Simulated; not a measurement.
# InTe (Pm-3m): further runs, part 2 of 2

Earlier steps stand in the parts before.

## Step 4: Single point, HSE06 form with a typed share of exact exchange

Input file input.yaml:

```yaml
crystal:
  lattice:
    - [3.882356, 0.0, 0.0]
    - [0.0, 3.882356, 0.0]
    - [0.0, 0.0, 3.882356]
  atoms:
    - { symbol: Te, position: [0.5, 0.5, 0.5] }
    - { symbol: In, position: [0.0, 0.0, 0.0] }
hamiltonian:
  xc: { exchange: pbe, correlation: pbe, exx: { coeff: 0.25, omega: 0.2 } }
  pseudopotentials: { kind: paw }
kpoints:
  mp_grid: { grid: [4, 4, 4] }
scf:
  occupations: { method: fermi_dirac, width: 0.05 }
output:
  forces: true
  stress: true
  eigenvalues: true
```

Launch:

```bash
$ dft run input.yaml --threads 2 --pin off --max-ram 5632MiB --backend cpu --events-out ev --progress --plain --runs-dir out
```

It took 16 s on 2 threads of Intel Xeon Platinum 8223CL at 3.00GHz (Skylake/Cascade Lake), shared host; peak memory 0.92 GiB.

Results (log left out):

```yaml
Free_energy: -12586.1052 eV
Pressure: -0.8 GPa
Band_gap_on_the_k_mesh: none (metal or under the smearing width)
```

Levels at points of the mesh, in eV from the Fermi level:
| k point | band 11 | band 12 | band 13 | band 14 | band 15 | band 16 | band 17 | band 18 |
| --- | --- | --- | --- | --- | --- | --- | --- | --- |
| (0.00, 0.00, 0.00) | -13.50 | -3.44 | -1.67 | -1.67 | -1.67 | 4.54 | 4.54 | 8.00 |
| (0.00, 0.00, -0.50) | -12.39 | -7.65 | -0.26 | -0.26 | 1.74 | 1.80 | 4.27 | 4.27 |
| (0.00, -0.50, -0.50) | -11.41 | -5.01 | -5.01 | -4.42 | 0.32 | 5.66 | 5.66 | 6.23 |
| (-0.50, -0.50, -0.50) | -10.89 | -3.14 | -3.14 | -3.14 | -2.54 | 0.04 | 0.04 | 0.04 |

Caveat: the k mesh is coarse (spacing up to 0.40 Å⁻¹), so the values aren't converged, least of all with exact exchange; the PAW data sets come from PBE, with cores solved anew for the run's functional, which leaves a small shift of forces and pressure; the thresholds are loose for stress.

## Step 5: Single point, HSE06 form with a typed share of exact exchange

input.yaml: that of step 4 with these lines changed.

```diff
@@ -9,3 +9,3 @@
 hamiltonian:
-  xc: { exchange: pbe, correlation: pbe, exx: { coeff: 0.25, omega: 0.2 } }
+  xc: { exchange: pbe, correlation: pbe, exx: { coeff: 0.25, omega: 0.3 } }
   pseudopotentials: { kind: paw }
```

Launch:

```bash
$ dft run input.yaml --threads 2 --pin off --max-ram 5632MiB --backend cpu --events-out ev --progress --plain --runs-dir out
```

It took 18 s on 2 threads of Intel Xeon Platinum 8223CL at 3.00GHz (Skylake/Cascade Lake), shared host; peak memory 0.92 GiB.

It converged, with:

| Item | Value |
| --- | --- |
| Free energy | -12586.0970 eV |
| Pressure | -0.8 GPa |
| Band gap on the k mesh | none (metal or under the smearing width) |

Levels at points of the mesh, in eV from the Fermi level:
| k point | band 11 | band 12 | band 13 | band 14 | band 15 | band 16 | band 17 | band 18 |
| --- | --- | --- | --- | --- | --- | --- | --- | --- |
| (0.00, 0.00, 0.00) | -13.31 | -3.35 | -1.57 | -1.57 | -1.57 | 4.44 | 4.44 | 7.82 |
| (0.00, 0.00, -0.50) | -12.21 | -7.44 | -0.22 | -0.22 | 1.68 | 1.73 | 4.17 | 4.17 |
| (0.00, -0.50, -0.50) | -11.25 | -4.86 | -4.86 | -4.28 | 0.30 | 5.51 | 5.51 | 6.08 |
| (-0.50, -0.50, -0.50) | -10.75 | -3.03 | -3.03 | -3.03 | -2.45 | -0.01 | -0.01 | -0.01 |

Caveat: the k mesh is coarse (spacing up to 0.40 Å⁻¹), so the values aren't converged, least of all with exact exchange; the PAW data sets come from PBE, with cores solved anew for the run's functional, which leaves a small shift of forces and pressure; the thresholds are loose for stress.

## Step 6: Single point, HSE06 form with a typed share of exact exchange

input.yaml: that of step 5 with these lines changed.

```diff
@@ -9,3 +9,3 @@
 hamiltonian:
-  xc: { exchange: pbe, correlation: pbe, exx: { coeff: 0.25, omega: 0.3 } }
+  xc: { exchange: pbe, correlation: pbe, exx: { coeff: 0.25, omega: 0.4 } }
   pseudopotentials: { kind: paw }
```

Potentials or basis: built-in PAW.

Launch:

```bash
$ dft run input.yaml --threads 2 --pin off --max-ram 5632MiB --backend cpu --events-out ev --progress --plain --runs-dir out
```

What it wrote:

```text
Warning: output.stress: scf.convergence.dr2_threshold = 1e-7 eV (the SCF's general default) is looser than the 2e-10 eV advised for a printed stress (1e-10 eV for each atom of the cell: 2). What an SCF threshold leaves in a stress goes as its square root, and in the free energy as the threshold itself, and one threshold admits the most on a small cell: of the crystals measured, under no hybrid functional and no lock of the moments, on runs that ended without the residual-converged pass, on stresses that held no estimate of that error, the worst erred by over 100 MPa in a component at 1e-7 eV an atom and by under 5 at 1e-10. Set scf.convergence.dr2_threshold to 2e-10 eV or tighter. The threshold is an SCF's pass mark: one that does not reach it within its budget of iterations ends unconverged, or closes short of it on a stop that the run arms, and scf.convergence.dr2_threshold's page says what that costs each kind of run
[... 95 lines left out ...]
       -0.000000       0.000000      -0.745829
  P = ⅓ Tr σ = -0.7458 GPa (-7.458 kbar)
--- Band table (eV; the first three rows and the last of 10) ---
  k-point 0: bands = ["-29.5141", "-29.5141", "-29.5093", "-29.5093", "-29.5093", "-6.6454", "-6.6454", "-6.5635", "-6.5635", "-6.5635", "-3.6242", "6.1861", "7.9826", "7.9826", "7.9826", "13.8539", "13.8539", "17.1648", "17.1648"]
  k-point 1: bands = ["-29.5140", "-29.5109", "-29.5102", "-29.5102", "-29.5092", "-6.6428", "-6.6067", "-6.5808", "-6.5808", "-6.5623", "-3.1735", "3.9136", "8.5225", "8.5225", "9.1012", "14.1414", "14.3574", "15.2898", "15.2898"]
  k-point 2: bands = ["-29.5139", "-29.5110", "-29.5110", "-29.5091", "-29.5078", "-6.6401", "-6.5981", "-6.5981", "-6.5683", "-6.5611", "-2.5491", "2.2270", "9.2953", "9.2953", "11.1183", "11.1550", "13.5780", "13.5780", "15.3485"]
  k-point 9: bands = ["-29.5125", "-29.5125", "-29.5125", "-29.5044", "-29.5044", "-6.6388", "-6.6388", "-6.6388", "-6.5148", "-6.5148", "-1.1231", "6.5331", "6.5331", "6.5331", "7.0961", "9.4497", "9.4497", "9.4497", "24.8315"]
```

It took 15 s on 2 threads of Intel Xeon Platinum 8223CL at 3.00GHz (Skylake/Cascade Lake), shared host; peak memory 0.93 GiB.

What came out:

```
Free energy            : -12586.0585 eV
Pressure               : -0.7 GPa
Band gap on the k mesh : none (metal or under the smearing width)
```

Levels at points of the mesh, in eV from the Fermi level:
| k point | band 12 | band 13 | band 14 | band 15 | band 16 | band 17 |
| --- | --- | --- | --- | --- | --- | --- |
| (0.00, 0.00, 0.00) | -3.31 | -1.51 | -1.51 | -1.51 | 4.36 | 4.36 |
| (0.00, 0.00, -0.50) | -7.26 | -0.20 | -0.20 | 1.63 | 1.66 | 4.09 |
| (0.00, -0.50, -0.50) | -4.74 | -4.74 | -4.19 | 0.30 | 5.39 | 5.39 |
| (-0.50, -0.50, -0.50) | -2.96 | -2.96 | -2.96 | -2.40 | -0.04 | -0.04 |

Caveat: the k mesh is coarse (spacing up to 0.40 Å⁻¹), so the values aren't converged, least of all with exact exchange; the PAW data sets come from PBE, with cores solved anew for the run's functional, which leaves a small shift of forces and pressure; the thresholds are loose for stress. Spin-orbit coupling is left out, which matters for the levels of Te.

## Step 7: Overview

```tsv
screening (1/Å)	gap on the mesh (eV)	pressure (GPa)
0.1	none	-0.7
0.15	none	-0.7
0.2	none	-0.8
0.3	none	-0.8
0.4	none	-0.7
```

Alike in all rows: task single point; level HSE06 form with a typed share of exact exchange; potentials or basis built-in PAW; no spin polarisation; cell as given; k mesh 4 × 4 × 4; cutoff (eV) 420; smearing fermi-dirac 0.05 eV; the mesh is coarse, so values aren't converged.

Caveats: all runs use coarse meshes; the PAW data sets come from PBE, with cores solved anew for the run's functional, which leaves a small shift of forces and pressure; the thresholds are loose for stress.

Total energies depend on the potentials used, so only differences within one code and one set of settings carry meaning.
